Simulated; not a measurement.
**Rb$_{2}$TeBr$_{6}$: zone-centre modes**

Computed with DFT PBEsol, scalar-relativistic, plane waves, PAW. Settings: plane waves to 420 eV, k-mesh 6×6×6 (Γ-centred), Gaussian smearing 0.05 eV. No spin polarisation.

Zero of the scan (relaxed at this level; it needn't be the usual structure):

```
Rb Te Br
1.0
     0.00000    5.35761    5.35761
     5.35761    0.00000    5.35761
     5.35761    5.35761    0.00000
Rb Te Br
2 1 6
Direct
  0.75000 0.75000 0.75000
  0.25000 0.25000 0.25000
  0.00000 0.00000 0.00000
  0.74789 0.25211 0.74789
  0.25211 0.25211 0.74789
  0.74789 0.74789 0.25211
  0.25211 0.74789 0.25211
  0.25211 0.74789 0.74789
  0.74789 0.25211 0.25211
```

Harmonic modes by finite displacements of 0.02 Å, without the LO–TO term.

(1) At this geometry, is the structure stable against these modes?

(2) List the wavenumbers in cm⁻¹.

Answers

(1) No: 3 modes are unstable, the strongest at 17i cm⁻¹.

(2) 17i, 17i, 17i, 0, 0, 0, 37, 37, 37, 37, 37, 37, 52, 52, 52, 79, 79, 79, 80, 80, 80, 150, 150, 175, 196, 196, 196.

Run time: a run of the PBEsol phonon calculation behind this took 43 s of wall time on 2 threads of AMD EPYC 9R45 (Zen 5), with a peak memory of 1.1 GiB. The host was shared, so the time is rough. The program was a development build.
